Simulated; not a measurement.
## CaAl2SiH4O8: gradients before and after relaxing the atoms

Start: a COD entry, taken as it stands.

Space group I4_1/a:1 (No. 88); a = 4.9520, c = 23.2750 Å.

```csv
site,Wyckoff,site symmetry,x,y,z
Ca,4a,-4..,0.0000,0.5000,0.2500
Al,8e,2..,0.0000,0.5000,0.0903
Si,4b,-4..,0.5000,0.0000,0.2500
H,16f,1,0.3900,0.2200,0.0850
O17,16f,1,0.6310,0.2467,0.2881
O25,16f,1,0.1891,0.1719,0.0953
```

One atom of each set is listed; the run and its k-mesh use a cell of 32 atoms with edges of 12.15, 12.15, 12.15 Å.

All values are calculated (DFT, PBE, plane waves and PAW, scalar-relativistic, 420 eV cutoff, Γ-centred 6×6×6 k-points, Fermi–Dirac smearing 0.02 eV), not measured.

The largest force at the start is 2.9 eV/Å. Relaxing the ions at fixed cell moves them by 0.212 Å at most (atom 11, H) and 0.107 Å rms.

```tsv
site	moved (Å)	first shell before	first shell after	V_zz before (10²¹ V/m²)	η before
Ca	0.000	8 O at 2.39–2.55 Å	8 O at 2.38–2.54 Å	-0.39	0.00
Al	0.004	6 O at 1.86–1.96 Å	6 O at 1.87–1.97 Å	-1.35	0.42
Si	0.000	4 O at 1.64 Å	4 O at 1.65 Å	0.94	0.00
H	0.212	1 O at 1.05 Å	1 O at 0.97 Å	2.17	0.07
O17	0.025	1 Si at 1.64 Å, 1 Al at 1.86 Å, angle 136°	1 Si at 1.65 Å, 1 Al at 1.87 Å, angle 135°	6.12	0.17
O25	0.017	1 H at 1.05 Å, 2 Al at 1.88–1.96 Å	1 H at 0.97 Å, 2 Al at 1.89–1.97 Å	13.61	0.32
```

Problem. How do the gradients change?

Solution. 

```
site  V_zz after  η after  change of V_zz
  Ca       -0.13     0.00           +0.26
  Al       -0.91     0.38           +0.44
  Si        0.77     0.00           -0.17
   H        4.09     0.03           +1.92
 O17        6.39     0.19           +0.27
 O25       12.73     0.33           -0.88
```

The largest change of V_zz is on H, from 2.17 to 4.09. The whole tensor moves most on O25, by 3.95 along its most changed direction. In per cent, |V_zz| changes by -33 on Al, -19 on Si, +88 on H, -6 to +4 on O (all sites that start above 0.5). The bond to hydrogen gets shorter (H–O from 1.05 to 0.97 Å), and the gradient at hydrogen rises steeply with it.

Run times: of two timed runs behind this (inputs of 32 atoms), the shorter needed 2.2 min of wall time and the longer 9.4 min, on one thread of Arm Neoverse V1. Launch command: `dft run input.yaml --threads 1 --pin off --max-ram 3072MiB --backend cpu --events-out ev --progress --plain --runs-dir out`. The hosts were shared with other jobs. The program was a development build.
